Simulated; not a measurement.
**Band table of GdPd₃**

```
Gd Pd
1.0
     4.08000    0.00000    0.00000
     0.00000    4.08000    0.00000
     0.00000    0.00000    4.08000
Gd Pd
1 3
Direct
  0.00000 0.00000 0.00000
  0.00000 0.50000 0.50000
  0.50000 0.00000 0.50000
  0.50000 0.50000 0.00000
```

Atom numbers follow the list: Gd1, Pd2, Pd3, Pd4.

The geometry is COD entry 1522422, unchecked; take it as a test cell.

Semilocal functionals without a Hubbard term describe localised f shells poorly; where the shell is localised, the real material differs.

Other magnetic orders may lie lower; this is the state that the run reached.

Spin–orbit coupling is left out, though it moves levels of the heavy atoms by tenths of an eV or more.

Theory: DFT, PBE, all-electron LAPW, scalar-relativistic.

Sampling and basis: a Γ-centred 10×10×10 k mesh, Fermi–Dirac smearing of 0.08 eV, basis error target 1 meV/atom, spin-polarised from start moments Gd1 7 μB, ending with a cell moment of 7.07 μB.

Path points, in fractions of the reciprocal vectors: Γ (0.000, 0.000, 0.000), X (0.000, 0.500, 0.000), M (0.500, 0.500, 0.000), R (0.500, 0.500, 0.500). Levels in eV from the Fermi level, spin up; bands 37 to 72, counted from the lowest band of the run. The gap is zero.

```
# k(1/Å) point b37 b38 b39 b40 b41 b42 b43 b44 b45 b46 b47 b48 b49 b50 b51 b52 b53 b54 b55 b56 b57 b58 b59 b60 b61 b62 b63 b64 b65 b66 b67 b68 b69 b70 b71 b72
0.000 Γ -21.60 -21.60 -21.60 -6.35 -4.96 -4.96 -4.54 -4.45 -4.45 -4.45 -3.62 -3.62 -3.62 -3.61 -3.61 -3.61 -3.60 -2.38 -2.38 -2.38 -1.09 -1.09 -0.57 -0.11 -0.11 -0.11 3.57 3.57 3.83 3.83 3.83 6.12 6.12 6.12 10.86 10.86
0.096 - -21.61 -21.60 -21.60 -6.30 -4.94 -4.93 -4.52 -4.44 -4.43 -4.43 -3.63 -3.63 -3.62 -3.61 -3.61 -3.61 -3.60 -2.40 -2.36 -2.36 -1.11 -1.08 -0.59 -0.19 -0.19 -0.11 3.09 3.54 3.78 3.78 4.16 6.11 6.18 6.18 10.56 10.98
0.193 - -21.63 -21.60 -21.60 -6.15 -4.85 -4.84 -4.45 -4.41 -4.35 -4.35 -3.63 -3.63 -3.63 -3.60 -3.60 -3.60 -3.59 -2.46 -2.30 -2.30 -1.18 -1.07 -0.66 -0.40 -0.40 -0.11 2.38 3.46 3.62 3.62 4.43 6.07 6.37 6.37 9.99 11.27
0.289 - -21.66 -21.61 -21.61 -5.91 -4.73 -4.70 -4.35 -4.34 -4.22 -4.22 -3.64 -3.64 -3.63 -3.59 -3.59 -3.58 -3.58 -2.54 -2.21 -2.21 -1.28 -1.04 -0.78 -0.71 -0.71 -0.11 1.61 3.33 3.35 3.35 4.57 6.02 6.72 6.72 9.44 11.61
0.385 - -21.69 -21.61 -21.61 -5.59 -4.58 -4.51 -4.28 -4.21 -4.06 -4.06 -3.66 -3.66 -3.64 -3.57 -3.57 -3.55 -3.54 -2.66 -2.10 -2.10 -1.41 -1.07 -1.07 -1.04 -0.91 -0.11 0.81 3.01 3.01 3.17 4.59 5.96 7.20 7.20 8.97 11.70
0.481 - -21.73 -21.61 -21.61 -5.21 -4.43 -4.29 -4.21 -4.08 -3.90 -3.90 -3.67 -3.67 -3.65 -3.51 -3.50 -3.50 -3.49 -2.79 -2.02 -2.02 -1.55 -1.42 -1.42 -1.16 -0.95 -0.11 0.05 2.66 2.66 3.01 4.54 5.90 7.78 7.78 8.62 11.48
0.577 - -21.76 -21.62 -21.62 -4.80 -4.31 -4.15 -4.07 -3.99 -3.79 -3.79 -3.67 -3.67 -3.67 -3.44 -3.42 -3.33 -3.33 -2.94 -2.10 -2.10 -1.66 -1.62 -1.62 -1.35 -0.93 -0.64 -0.11 2.36 2.36 2.87 4.46 5.86 8.38 8.39 8.39 11.22
0.674 - -21.78 -21.62 -21.62 -4.44 -4.21 -4.10 -3.98 -3.89 -3.76 -3.76 -3.70 -3.67 -3.67 -3.35 -3.35 -3.09 -3.07 -3.07 -2.40 -2.40 -1.69 -1.62 -1.62 -1.50 -1.20 -0.91 -0.11 2.15 2.15 2.78 4.39 5.83 8.24 8.97 8.97 10.81
0.770 X -21.79 -21.62 -21.62 -4.27 -4.12 -4.08 -4.06 -3.77 -3.76 -3.75 -3.75 -3.67 -3.67 -3.33 -3.23 -3.23 -2.76 -2.76 -2.73 -2.73 -1.60 -1.60 -1.58 -1.55 -1.52 -0.90 -0.11 2.08 2.08 2.75 4.36 5.82 8.19 9.27 9.27 10.54
0.866 - -21.78 -21.63 -21.62 -4.24 -4.09 -4.08 -4.05 -3.82 -3.76 -3.75 -3.71 -3.67 -3.61 -3.32 -3.23 -3.21 -2.78 -2.76 -2.74 -2.72 -1.78 -1.62 -1.60 -1.55 -1.34 -0.94 -0.17 2.09 2.13 2.72 4.39 5.63 8.22 9.00 9.51 10.04
0.962 - -21.78 -21.64 -21.62 -4.16 -4.06 -4.03 -4.02 -3.87 -3.76 -3.75 -3.67 -3.64 -3.49 -3.29 -3.22 -3.15 -2.81 -2.79 -2.76 -2.71 -1.97 -1.71 -1.60 -1.52 -1.13 -1.03 -0.33 2.11 2.25 2.65 4.47 5.18 8.24 8.42 9.56 10.10
1.059 - -21.77 -21.66 -21.63 -4.05 -4.03 -3.95 -3.95 -3.90 -3.75 -3.75 -3.67 -3.52 -3.33 -3.24 -3.19 -3.07 -2.86 -2.84 -2.75 -2.70 -2.14 -1.86 -1.59 -1.52 -1.17 -0.95 -0.55 2.13 2.41 2.53 4.57 4.64 7.80 8.10 9.44 10.66
1.155 - -21.76 -21.68 -21.63 -4.00 -4.00 -3.94 -3.87 -3.80 -3.75 -3.73 -3.67 -3.36 -3.19 -3.18 -3.15 -2.98 -2.88 -2.88 -2.74 -2.69 -2.25 -2.04 -1.57 -1.55 -1.32 -0.81 -0.79 2.13 2.40 2.58 4.10 4.66 7.28 7.81 9.66 10.74
1.251 - -21.76 -21.71 -21.63 -3.98 -3.97 -3.95 -3.81 -3.76 -3.72 -3.66 -3.57 -3.23 -3.11 -3.10 -3.09 -2.89 -2.88 -2.81 -2.74 -2.69 -2.26 -2.21 -1.66 -1.54 -1.48 -1.02 -0.75 2.13 2.26 2.72 3.62 4.68 6.93 7.52 10.05 10.83
1.347 - -21.75 -21.73 -21.63 -3.98 -3.97 -3.94 -3.76 -3.74 -3.69 -3.65 -3.36 -3.18 -3.12 -3.04 -3.02 -2.82 -2.81 -2.73 -2.70 -2.69 -2.36 -2.12 -1.84 -1.62 -1.51 -1.21 -0.79 2.13 2.17 2.83 3.25 4.61 6.76 7.29 10.48 10.91
1.444 - -21.74 -21.74 -21.64 -3.98 -3.98 -3.93 -3.76 -3.69 -3.67 -3.64 -3.22 -3.18 -3.15 -2.96 -2.94 -2.77 -2.73 -2.73 -2.69 -2.60 -2.47 -2.03 -1.91 -1.74 -1.47 -1.34 -0.91 2.12 2.13 2.90 3.00 4.51 6.72 7.15 10.85 10.96
1.540 M -21.74 -21.74 -21.64 -3.98 -3.98 -3.92 -3.76 -3.67 -3.67 -3.64 -3.19 -3.19 -3.17 -2.91 -2.91 -2.75 -2.75 -2.73 -2.58 -2.57 -2.57 -2.12 -1.79 -1.79 -1.46 -1.39 -0.99 2.12 2.12 2.92 2.92 4.46 6.71 7.11 10.98 11.00
1.676 - -21.74 -21.74 -21.64 -4.01 -3.95 -3.93 -3.76 -3.71 -3.68 -3.64 -3.31 -3.19 -3.13 -2.96 -2.96 -2.87 -2.76 -2.73 -2.69 -2.61 -2.39 -1.96 -1.93 -1.77 -1.50 -1.29 -0.83 2.08 2.17 2.94 3.03 4.56 6.71 7.21 10.88 10.93
1.812 - -21.74 -21.72 -21.63 -4.09 -3.96 -3.91 -3.83 -3.76 -3.71 -3.65 -3.65 -3.31 -3.14 -3.08 -3.06 -3.04 -2.90 -2.80 -2.78 -2.33 -2.25 -1.95 -1.70 -1.69 -1.62 -1.07 -0.52 2.01 2.28 2.99 3.32 4.78 6.68 7.57 10.62 10.78
1.948 - -21.73 -21.70 -21.63 -4.38 -4.13 -4.01 -3.98 -3.80 -3.77 -3.71 -3.64 -3.45 -3.44 -3.39 -3.29 -3.21 -3.08 -2.76 -2.53 -2.13 -1.94 -1.78 -1.60 -1.59 -1.39 -0.81 -0.15 1.98 2.44 3.09 3.77 5.03 6.65 8.16 9.89 10.91
2.084 - -21.70 -21.67 -21.62 -4.95 -4.33 -4.21 -4.10 -3.97 -3.87 -3.68 -3.66 -3.63 -3.63 -3.51 -3.45 -3.45 -3.37 -2.68 -2.09 -2.00 -1.96 -1.49 -1.46 -1.25 -1.11 -0.58 0.41 2.04 2.71 3.22 4.32 5.19 6.61 8.85 8.91 11.36
2.221 - -21.67 -21.65 -21.61 -5.50 -4.54 -4.49 -4.21 -4.20 -4.09 -3.91 -3.65 -3.65 -3.63 -3.62 -3.56 -3.54 -3.49 -2.58 -2.14 -2.13 -1.40 -1.31 -1.13 -1.01 -0.85 -0.38 1.27 2.23 3.10 3.38 4.91 5.17 6.53 7.91 9.47 11.10
2.357 - -21.64 -21.62 -21.61 -5.96 -4.75 -4.74 -4.38 -4.33 -4.29 -4.21 -3.64 -3.64 -3.63 -3.61 -3.59 -3.58 -3.56 -2.48 -2.26 -2.24 -1.21 -1.10 -0.84 -0.60 -0.56 -0.23 2.26 2.56 3.52 3.57 4.89 5.49 6.39 7.03 10.02 10.87
2.493 - -21.61 -21.61 -21.60 -6.25 -4.91 -4.91 -4.50 -4.42 -4.41 -4.40 -3.63 -3.63 -3.62 -3.61 -3.61 -3.60 -3.59 -2.41 -2.35 -2.34 -1.12 -1.09 -0.62 -0.26 -0.24 -0.14 3.06 3.14 3.75 3.80 4.37 5.94 6.21 6.38 10.54 10.82
2.629 Γ -21.60 -21.60 -21.60 -6.35 -4.96 -4.96 -4.54 -4.45 -4.45 -4.45 -3.62 -3.62 -3.62 -3.61 -3.61 -3.61 -3.60 -2.38 -2.38 -2.38 -1.09 -1.09 -0.57 -0.11 -0.11 -0.11 3.57 3.57 3.83 3.83 3.83 6.12 6.12 6.12 10.86 10.86
2.796 - -21.61 -21.61 -21.61 -6.20 -4.88 -4.88 -4.48 -4.39 -4.38 -4.38 -3.63 -3.63 -3.62 -3.61 -3.60 -3.60 -3.59 -2.42 -2.33 -2.33 -1.11 -1.11 -0.65 -0.31 -0.31 -0.16 3.05 3.05 3.24 4.25 4.25 6.05 6.05 6.52 10.65 10.65
2.962 - -21.65 -21.62 -21.62 -5.78 -4.65 -4.65 -4.36 -4.17 -4.17 -4.17 -3.66 -3.66 -3.62 -3.62 -3.58 -3.58 -3.52 -2.49 -2.22 -2.22 -1.18 -1.18 -0.91 -0.85 -0.85 -0.25 2.14 2.61 2.61 4.07 4.07 6.29 6.29 7.03 10.45 10.45
3.129 - -21.68 -21.65 -21.65 -5.19 -4.38 -4.38 -4.24 -3.87 -3.85 -3.85 -3.67 -3.67 -3.63 -3.60 -3.48 -3.48 -3.38 -2.50 -2.11 -2.11 -1.52 -1.52 -1.33 -1.26 -1.26 -0.31 1.10 2.34 2.34 3.44 3.44 6.74 6.74 7.14 10.34 10.34
3.296 - -21.71 -21.67 -21.67 -4.70 -4.15 -4.15 -4.12 -3.73 -3.73 -3.70 -3.69 -3.69 -3.62 -3.50 -3.13 -3.12 -3.12 -2.31 -2.10 -2.10 -2.03 -2.03 -1.80 -1.38 -1.38 -0.35 0.43 2.19 2.19 2.93 2.93 6.71 6.93 6.93 10.20 10.20
3.462 - -21.72 -21.68 -21.68 -4.56 -4.10 -4.10 -4.06 -3.78 -3.78 -3.68 -3.68 -3.65 -3.62 -3.46 -2.91 -2.91 -2.81 -2.23 -2.13 -2.13 -1.96 -1.96 -1.75 -1.53 -1.53 -0.39 0.45 2.12 2.12 2.70 2.70 5.77 6.75 6.75 10.13 10.13
3.629 - -21.71 -21.69 -21.69 -4.60 -4.37 -4.37 -4.15 -3.72 -3.72 -3.65 -3.65 -3.64 -3.61 -3.55 -2.89 -2.89 -2.58 -2.53 -2.18 -2.18 -1.90 -1.90 -1.21 -1.21 -0.84 -0.41 1.06 2.12 2.12 2.66 2.66 4.57 6.32 6.32 10.22 10.29
3.796 - -21.70 -21.70 -21.70 -4.69 -4.64 -4.64 -4.30 -3.65 -3.65 -3.65 -3.61 -3.61 -3.61 -3.60 -2.88 -2.88 -2.81 -2.33 -2.22 -2.22 -2.05 -2.05 -0.67 -0.67 -0.43 0.18 1.80 2.16 2.16 2.64 2.64 3.36 5.92 5.92 10.23 10.56
3.963 R -21.70 -21.70 -21.70 -4.74 -4.74 -4.74 -4.36 -3.65 -3.62 -3.62 -3.62 -3.60 -3.60 -3.60 -2.89 -2.89 -2.89 -2.26 -2.26 -2.26 -2.08 -2.08 -0.44 -0.44 -0.44 0.82 2.19 2.19 2.19 2.61 2.61 2.61 5.76 5.76 10.07 10.71
4.099 - -21.70 -21.70 -21.70 -4.70 -4.68 -4.67 -4.32 -3.65 -3.64 -3.64 -3.62 -3.61 -3.60 -3.60 -2.89 -2.88 -2.84 -2.30 -2.24 -2.22 -2.08 -2.04 -0.61 -0.57 -0.45 0.37 1.83 2.18 2.25 2.60 2.66 3.16 5.75 5.97 10.21 10.59
4.235 - -21.71 -21.70 -21.69 -4.60 -4.53 -4.46 -4.20 -3.69 -3.69 -3.64 -3.64 -3.62 -3.61 -3.59 -2.90 -2.87 -2.69 -2.41 -2.24 -2.10 -2.08 -1.92 -1.06 -0.92 -0.47 -0.38 1.07 2.16 2.44 2.57 2.69 4.12 5.67 6.51 10.10 10.26
4.371 - -21.73 -21.70 -21.67 -4.47 -4.33 -4.18 -4.03 -3.76 -3.74 -3.68 -3.64 -3.62 -3.61 -3.51 -2.94 -2.91 -2.53 -2.45 -2.26 -2.06 -1.92 -1.81 -1.70 -1.36 -0.99 -0.51 0.23 2.19 2.51 2.58 2.79 5.16 5.48 7.23 9.80 9.80
4.507 - -21.74 -21.69 -21.66 -4.33 -4.14 -3.90 -3.88 -3.85 -3.80 -3.69 -3.66 -3.61 -3.53 -3.37 -3.05 -3.01 -2.63 -2.28 -2.27 -2.13 -2.10 -1.96 -1.71 -1.71 -1.43 -0.55 -0.39 2.28 2.44 2.58 3.09 5.20 6.24 7.97 9.29 9.53
4.643 - -21.76 -21.67 -21.65 -4.23 -4.03 -3.95 -3.85 -3.79 -3.78 -3.68 -3.68 -3.68 -3.29 -3.19 -3.18 -3.16 -2.94 -2.50 -2.46 -2.37 -2.17 -1.80 -1.73 -1.69 -1.46 -0.70 -0.54 2.35 2.42 2.47 3.69 4.92 7.35 8.61 8.82 9.33
4.779 - -21.77 -21.65 -21.63 -4.18 -4.04 -4.02 -3.87 -3.86 -3.76 -3.73 -3.70 -3.66 -3.36 -3.27 -3.15 -3.01 -2.98 -2.95 -2.60 -2.56 -2.06 -1.72 -1.67 -1.60 -1.18 -0.95 -0.43 2.24 2.29 2.58 4.42 4.78 8.46 8.49 9.03 9.22
4.915 - -21.78 -21.63 -21.62 -4.22 -4.08 -4.08 -4.03 -3.84 -3.76 -3.73 -3.72 -3.67 -3.56 -3.31 -3.22 -3.18 -2.82 -2.81 -2.73 -2.68 -1.84 -1.63 -1.62 -1.55 -1.24 -0.97 -0.22 2.13 2.14 2.70 4.42 5.45 8.25 9.23 9.23 9.62
5.052 X -21.79 -21.62 -21.62 -4.27 -4.12 -4.08 -4.06 -3.77 -3.76 -3.75 -3.75 -3.67 -3.67 -3.33 -3.23 -3.23 -2.76 -2.76 -2.73 -2.73 -1.60 -1.60 -1.58 -1.55 -1.52 -0.90 -0.11 2.08 2.08 2.75 4.36 5.82 8.19 9.27 9.27 10.54
6.140 R -21.70 -21.70 -21.70 -4.74 -4.74 -4.74 -4.36 -3.65 -3.62 -3.62 -3.62 -3.60 -3.60 -3.60 -2.89 -2.89 -2.89 -2.26 -2.26 -2.26 -2.08 -2.08 -0.44 -0.44 -0.44 0.82 2.19 2.19 2.19 2.61 2.61 2.61 5.76 5.76 10.07 10.71
6.237 - -21.70 -21.70 -21.70 -4.71 -4.71 -4.71 -4.34 -3.65 -3.63 -3.63 -3.62 -3.60 -3.60 -3.60 -2.88 -2.88 -2.87 -2.27 -2.25 -2.25 -2.09 -2.06 -0.50 -0.50 -0.46 0.57 2.00 2.18 2.18 2.66 2.66 2.90 5.71 5.91 10.16 10.67
6.333 - -21.70 -21.70 -21.69 -4.64 -4.62 -4.62 -4.28 -3.65 -3.65 -3.64 -3.63 -3.61 -3.60 -3.60 -2.87 -2.87 -2.81 -2.31 -2.21 -2.21 -2.12 -1.99 -0.69 -0.69 -0.54 0.06 1.52 2.15 2.15 2.77 2.77 3.52 5.56 6.22 10.47 10.58
6.429 - -21.71 -21.71 -21.68 -4.52 -4.48 -4.48 -4.17 -3.68 -3.68 -3.66 -3.63 -3.61 -3.61 -3.59 -2.85 -2.85 -2.73 -2.37 -2.18 -2.15 -2.15 -1.89 -0.96 -0.96 -0.66 -0.50 0.92 2.12 2.12 2.89 2.89 4.26 5.35 6.49 10.50 10.50
6.525 - -21.72 -21.72 -21.67 -4.37 -4.30 -4.30 -4.03 -3.70 -3.70 -3.69 -3.62 -3.62 -3.60 -3.56 -2.84 -2.84 -2.61 -2.44 -2.26 -2.06 -2.06 -1.78 -1.29 -1.29 -1.05 -0.81 0.33 2.11 2.11 2.97 2.97 5.04 5.10 6.65 10.50 10.50
6.622 - -21.73 -21.73 -21.66 -4.20 -4.13 -4.13 -3.87 -3.72 -3.69 -3.69 -3.60 -3.60 -3.55 -3.52 -2.84 -2.84 -2.50 -2.47 -2.36 -1.98 -1.98 -1.66 -1.64 -1.64 -1.57 -0.98 -0.20 2.10 2.10 3.00 3.00 4.85 5.79 6.71 10.60 10.60
6.718 - -21.74 -21.74 -21.65 -4.04 -4.02 -4.02 -3.74 -3.73 -3.67 -3.67 -3.50 -3.50 -3.43 -3.43 -2.83 -2.83 -2.56 -2.49 -2.32 -2.05 -2.04 -2.04 -1.85 -1.85 -1.56 -1.17 -0.62 2.11 2.11 2.97 2.97 4.65 6.46 6.72 10.76 10.77
6.814 - -21.74 -21.74 -21.64 -3.99 -3.99 -3.95 -3.76 -3.67 -3.67 -3.66 -3.30 -3.30 -3.27 -3.21 -2.81 -2.81 -2.64 -2.63 -2.46 -2.36 -2.36 -2.18 -1.81 -1.81 -1.49 -1.32 -0.90 2.12 2.12 2.94 2.94 4.51 6.72 6.93 10.89 10.93
6.910 M -21.74 -21.74 -21.64 -3.98 -3.98 -3.92 -3.76 -3.67 -3.67 -3.64 -3.19 -3.19 -3.17 -2.91 -2.91 -2.75 -2.75 -2.73 -2.58 -2.57 -2.57 -2.12 -1.79 -1.79 -1.46 -1.39 -0.99 2.12 2.12 2.92 2.92 4.46 6.71 7.11 10.98 11.00
```

Timing: the run behind this (4 atoms in its input) took 8 min of wall time on one thread (processor not recorded). The program was a development build.
